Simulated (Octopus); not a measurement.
# HgS (P6_3mc) in Octopus: reference runs

How does HgS come out in PBEsol? The cell is run as given.

All numbers are computed with Octopus 16.4; they aren't measurements. Logs are shortened: lines on timing, memory, paths and dates and some standing lists are left out, and cuts for length are marked.

## Step 1: Starting point

It takes space group P6_3mc (No. 186, hexagonal). Conventional cell: a = 4.196 Å, b = 4.196 Å, c = 6.870 Å, α = 90.00°, β = 90.00°, γ = 120.00°. Hg (site symmetry 3m) has 4 S at 2.57 Å as nearest neighbours. Around S (site symmetry 3m) lie 4 Hg at 2.57 Å.

Measurements of this composition are mostly on another form, of space group No. 152.

## Step 2: Single point, PBEsol

File inp:

```
CalculationMode = gs
UnitsOutput = eV_Angstrom
PeriodicDimensions = 3
ExperimentalFeatures = yes
PseudopotentialSet = pseudodojo_pbesol
%LatticeParameters
 1*angstrom | 1*angstrom | 1*angstrom
%
%LatticeVectors
 4.196356285 | 0 | 0
 -2.0981781425 | 3.6341511462 | 0
 0 | 0 | 6.87025325
%
%ReducedCoordinates
 "Hg" | 0.3333333333 | 0.6666666667 | 0.0001233
 "Hg" | 0.6666666667 | 0.3333333333 | 0.5001233
 "S" | 0.3333333333 | 0.6666666667 | 0.3748767
 "S" | 0.6666666667 | 0.3333333333 | 0.8748767
%
%Spacing
 0.13987854*angstrom | 0.13987854*angstrom | 0.14020925*angstrom
%
DerivativesOrder = 8
%KPointsGrid
 7 | 7 | 4
%
KPointsUseSymmetries = yes
XCFunctional = gga_x_pbe_sol + gga_c_pbe_sol
SmearingFunction = fermi_dirac
Smearing = 0.05*eV
ExtraStates = 8
Eigensolver = chebyshev_filter
ConvRelDens = 3e-7
MaximumIter = 120
```

Potentials or basis: pseudodojo_pbesol (PseudoDojo 0.4, PBEsol).

Launch:

```console
> OMP_NUM_THREADS=1 octopus > out.log
```

out.log:

```text
Running octopus

[... 13 lines left out ...]

Input: [AllElectronType = no]
Input: [PseudopotentialSet = pseudodojo_pbesol]
Reading Coordinates from ReducedCoordinates block

****************************** Species *******************************
  Species 'Hg'
    type             : pseudopotential
    file             : 'Hg.upf'
    file format      : UPF2
    valence charge   : 20.0
    atomic number    :  80
    form on file     : kleinman-bylander
    lmax             : 3
    llocal           : -1
    projectors per l : 2
    total projectors : 8
    application form : kleinman-bylander
    orbitals         : 10
    bound orbitals   : 10

  Species 'S'
    type             : pseudopotential
    file             : 'S.upf'
    file format      : UPF2
    valence charge   : 6.0
    atomic number    :  16
    form on file     : kleinman-bylander
    lmax             : 2
    llocal           : -1
    projectors per l : 2
    total projectors : 6
    application form : kleinman-bylander
    orbitals         :  4
    bound orbitals   :  4

**********************************************************************

***************************** Symmetries *****************************
Space group No.  186
International: P6_3mc
Schoenflies: C6v^4
Info: The system has     6 symmorphic symmetries that can be used.
  Index                Rotation matrix                      Fractional translations
    1 :     1   0   0     0   1   0     0   0   1      0.000000    0.000000    0.000000
    2 :     0   1   0    -1  -1   0     0   0   1      0.000000    0.000000    0.000000
    3 :    -1  -1   0     1   0   0     0   0   1      0.000000    0.000000    0.000000
    4 :     1   1   0     0  -1   0     0   0   1      0.000000    0.000000    0.000000
    5 :     0  -1   0    -1   0   0     0   0   1      0.000000    0.000000    0.000000
    6 :    -1   0   0     1   1   0     0   0   1      0.000000    0.000000    0.000000
Info: The system also has     6 nonsymmorphic symmetries (not used for electrons).
    1 :     1   1   0    -1   0   0     0   0   1      0.000000   -0.000000   -0.500000
    2 :    -1   0   0     0  -1   0     0   0   1      0.000000    0.000000   -0.500000
    3 :     0  -1   0     1   1   0     0   0   1      0.000000    0.000000   -0.500000
    4 :     0   1   0     1   0   0     0   0   1      0.000000   -0.000000   -0.500000
    5 :     1   0   0    -1  -1   0     0   0   1      0.000000    0.000000   -0.500000
    6 :    -1  -1   0     0   1   0     0   0   1      0.000000    0.000000   -0.500000
**********************************************************************

Input: [CurvMethod = curv_affine]
Input: [DerivativesStencil = stencil_stargeneral]

****************************** Lattice *******************************
  Lattice Vectors [A]
    4.196356    0.000000    0.000000
   -2.098178    3.634151    0.000000
    0.000000    0.000000    6.870253
  Cell volume =           104.7727 [A^3]
  Reciprocal-Lattice Vectors [A^-1]
    1.497295    0.864464   -0.000000
    0.000000    1.728928    0.000000
    0.000000   -0.000000    0.914549
  Cell angles [degree]
    alpha =   90.000
    beta  =   90.000
    gamma =  120.000
**********************************************************************

Checking if the generated full k-point grid is symmetric

    28 k-points generated from parameters :
 ---------------------------------------------------
    n =    7    7    4

    s1  =  0.50  0.50  0.00

   index |      weight  |             coordinates              |
       1 |     0.005102 |    0.000000    0.000000    0.000000  |
       2 |     0.030612 |    0.142857    0.000000    0.000000  |
       3 |     0.010204 |    0.000000    0.000000    0.250000  |
       4 |     0.030612 |    0.142857    0.142857    0.000000  |
       5 |     0.030612 |    0.142857    0.000000    0.250000  |
       6 |     0.030612 |    0.000000    0.142857    0.250000  |
[... 20 lines left out ...]
      27 |     0.030612 |    0.428571    0.000000    0.500000  |
      28 |     0.030612 |    0.428571    0.142857    0.500000  |

Input: [SmearingFunction = fermi_dirac]
Input: [SymmetrizeDensity = yes]

******************************* States *******************************
Total electronic charge  =       52.000
Number of states         =       34
States block-size        =        4
**********************************************************************
[... 5 lines left out ...]
Simulation Box:
  Type = parallelepiped
  Lengths [A] = (   4.196,   4.196,   6.870)
Main mesh:
  Spacing [A] = ( 0.140, 0.140, 0.140)    volume/point [A^3] =      0.00238
  # inner mesh =      44100
  # total mesh =     113228
  Grid Cutoff [eV] =  1912.798877    Grid Cutoff [Ry] =   140.588137
**********************************************************************

Checking if the real-space grid is symmetric
Input: [StatesPack = yes]
Input: [StatesOrthogonalization = cholesky_serial]

**************************** Theory Level ****************************
Input: [TheoryLevel = kohn_sham]

Exchange-correlation:
  Exchange
    Perdew, Burke & Ernzerhof SOL (GGA)
    [1] J. P. Perdew, A. Ruzsinszky, G. I. Csonka, O. A. Vydrov, G. E. Scuseria, L. A. Constantin, X. Zhou, and K. Burke.,  Phys. Rev. Lett. 100, 136406 (2008)
  Correlation
    Perdew, Burke & Ernzerhof SOL (GGA)
    [1] J. P. Perdew, A. Ruzsinszky, G. I. Csonka, O. A. Vydrov, G. E. Scuseria, L. A. Constantin, X. Zhou, and K. Burke.,  Phys. Rev. Lett. 100, 136406 (2008)

**********************************************************************
[... 5 lines left out ...]
**********************************************************************

Info: FFT grid dimensions       = 30 x 30 x 49
      Total grid size           = 44100 (      0.3 MiB )
      Inefficient FFT grid. A better grid would be: 30 30 50
Input: [FilterPotentials = filter_TS]
Info: Pseudopotential for Hg
  Radii for localized parts:
    local part     =  1.3 A
    non-local part =  1.3 A
    orbitals       =  5.0 A

Info: Pseudopotential for S
  Radii for localized parts:
    local part     =  1.2 A
    non-local part =  1.2 A
    orbitals       =  4.6 A

Input: [RelativisticCorrection = non_relativistic]
[... 11 lines left out ...]
      Block       2 contains       4 states:       5 -       8
      Block       3 contains       4 states:       9 -      12
      Block       4 contains       4 states:      13 -      16
      Block       5 contains       4 states:      17 -      20
      Block       6 contains       4 states:      21 -      24
      Block       7 contains       4 states:      25 -      28
      Block       8 contains       4 states:      29 -      32
      Block       9 contains       2 states:      33 -      34
Info: Ground-state allocation done.
Info: Could not find 'restart/gs' directory for restart.
[... 18 lines left out ...]
** Warning:
**   Cannot do LCAO for all states because there are not enough atomic orbitals.
**   Required: 34. Available: 28. 6 orbitals will be randomized.

Info: Unnormalized total charge =     52.004473
Info: Renormalized total charge =     52.000000
Info: Setting up Hamiltonian.
Info: Performing initial LCAO calculation with     28 orbitals.
Info: Getting Hamiltonian matrix elements.

Eigenvalues [eV]
 #st  Spin   Eigenvalue      Occupation
#k =       1, k = (  0.000000,  0.000000,  0.000000)
   1   --  -110.497419       2.000000
   2   --  -110.497168       2.000000
   3   --   -58.818933       2.000000
   4   --   -58.818681       2.000000
   5   --   -58.818664       2.000000
   6   --   -58.818491       2.000000
[... 20 lines left out ...]
  27   --     2.364603       2.000000
  28   --     5.007211       2.000000
#k =       2, k = (  0.142857,  0.000000,  0.000000)
   1   --  -110.474279       2.000000
   2   --  -110.474029       2.000000
   3   --   -58.801630       2.000000
   4   --   -58.800964       2.000000
   5   --   -58.800712       2.000000
   6   --   -58.799965       2.000000
[... 20 lines left out ...]
  27   --     3.830351       2.000000
  28   --     5.604361       2.000000
[... 26 further k-points ...]
Fermi energy =     6.556888 eV
Generating random wavefunctions for states       29 and above
Orthogonalizing wavefunctions.
Info: Ground-state restart information will be written to 'restart/gs'.
Info: SCF using complex wavefunctions.
Info: Starting SCF iteration.

** Warning:
**   Symmetrization discrepancy ratio (scalar) =  1.09764E-02

*********************** SCF CYCLE ITER #    1 ************************
 etot  = -9.58306558E+03 abs_ev   =  1.02E+02 rel_ev   =  8.16E-02
 ediff =        3.52E+02 abs_dens =  2.51E+00 rel_dens =  4.82E-02
Matrix vector products: 700
Converged eigenvectors: 0

#  State  KPoint  Eigenvalue [eV]  Occupation    Error
      1       1     -110.498612    2.000000   ( 2.8E-07)
      1       3     -110.498612    2.000000   ( 1.8E-06)
      1       9     -110.498612    2.000000   ( 2.4E-06)
      1       2     -110.498612    2.000000   ( 1.6E-06)
      1       5     -110.498612    2.000000   ( 2.2E-06)
      1       6     -110.498612    2.000000   ( 2.3E-06)
      1      13     -110.498612    2.000000   ( 2.8E-06)
      1       4     -110.498611    2.000000   ( 3.2E-06)

  [output of 712 eigenvalues skipped: maximum error = 4.0E-02]
[... 21 lines left out ...]
     34       3       14.226722    0.000000   ( 1.5E-01)
     34      18       14.277456    0.000000   ( 1.5E-01)
     34      19       14.299644    0.000000   ( 1.4E-01)
     34       9       14.302709    0.000000   ( 1.4E-01)
     34       8       14.414016    0.000000   ( 1.6E-01)
     34      28       14.828341    0.000000   ( 1.7E-01)
     34      16       14.960168    0.000000   ( 1.4E-01)
     34      26       15.337017    0.000000   ( 1.6E-01)

Density of states:

-----------------------------------------------------------%----------
-----------------------------------------------------------%----------
-----------------------------------------------------------%----------
-----------------------------------------------------------%----------
----------------------------%------------------------------%----------
----------------------------%------------------------------%----------
----------------------------%------------------------------%-%--------
----------------------------%------------------------------%-%--------
%---------------------------%--------------------------%---%%%---%%---
%---------------------------%--------------------------%---%%%-%%%%%%-
                                                              ^

Fermi energy =     2.315198 eV

**********************************************************************

** Warning:
**   Symmetrization discrepancy ratio (scalar) =  1.09362E-02

*********************** SCF CYCLE ITER #    2 ************************
 etot  = -9.65225736E+03 abs_ev   =  2.46E+01 rel_ev   =  1.93E-02
 ediff =        2.54E+00 abs_dens =  1.01E+00 rel_dens =  1.95E-02
Matrix vector products: 700
Converged eigenvectors: 0

[... levels of this cycle ...]

Fermi energy =     2.626856 eV
[... 135 lines left out ...]
*********************** SCF CYCLE ITER #   14 ************************
 etot  = -9.66449464E+03 abs_ev   =  3.18E-04 rel_ev   =  2.49E-07
 ediff =        3.02E-05 abs_dens =  1.15E-05 rel_dens =  2.21E-07
Matrix vector products: 700
Converged eigenvectors: 0

#  State  KPoint  Eigenvalue [eV]  Occupation    Error
      1       1     -111.738891    2.000000   ( 1.8E-07)
      1       3     -111.738891    2.000000   ( 1.8E-07)
      1       9     -111.738891    2.000000   ( 1.8E-07)
      1       2     -111.738890    2.000000   ( 1.8E-07)
      1       6     -111.738890    2.000000   ( 1.8E-07)
      1       5     -111.738890    2.000000   ( 1.8E-07)
      1      13     -111.738890    2.000000   ( 1.8E-07)
      1       4     -111.738889    2.000000   ( 1.8E-07)

  [output of 712 eigenvalues skipped: maximum error = 8.4E-06]
[... 21 lines left out ...]
     34      20       11.275988    0.000000   ( 1.4E-02)
     34      17       11.345618    0.000000   ( 2.1E-02)
     34      25       11.500563    0.000000   ( 2.5E-02)
     34      23       11.530311    0.000000   ( 1.3E-02)
     34      24       11.598100    0.000000   ( 1.2E-02)
     34      22       11.634748    0.000000   ( 1.1E-02)
     34      19       11.782553    0.000000   ( 2.1E-02)
     34       1       12.009412    0.000000   ( 3.6E-02)

Density of states:

------------------------------------------------------------%---------
------------------------------------------------------------%---------
------------------------------------------------------------%---------
-----------------------------%------------------------------%---------
-----------------------------%------------------------------%---------
-----------------------------%------------------------------%---------
-----------------------------%------------------------------%--%------
-----------------------------%------------------------------%%-%---%%-
%----------------------------%---------------------------%--%%%%-%-%%-
%----------------------------%---------------------------%--%%%%-%%%%-
                                                                ^

Fermi energy =     2.634504 eV

**********************************************************************

Info: SCF converged in   14 iterations

** Warning:
**   Some of the states are not fully converged!

Info: Number of matrix-vector products:       9800
Info: Finished writing information to 'restart/gs'.

Octopus emitted 17 warnings.
```

Run time: 6.7 min. Hardware: 1 thread of Intel Xeon 6975P-C (Granite Rapids), shared host; peak memory 1.8 GiB.

Results:

```
Free energy            : -9664.4964 eV
Largest force          : 0.018 eV/Å
Band gap on the k mesh : none (metal or under the smearing width)
```

Forces in eV/Å, atoms in the order of the input:
```
Hg   0.000  0.000 -0.018
Hg   0.000  0.000 -0.018
S    0.000  0.000  0.018
S    0.000  0.000  0.018
```

Levels at points of the mesh, in eV from the Fermi level:
```
           k point  band 24  band 25  band 26  band 27  band 28  band 29
(0.00, 0.00, 0.00)    -0.60    -0.12    -0.03    -0.03     1.30     5.94
(0.00, 0.00, 0.50)    -0.50    -0.50    -0.50     1.35     1.35     5.35
```

Spin-orbit coupling is left out, which matters for the levels of Hg.
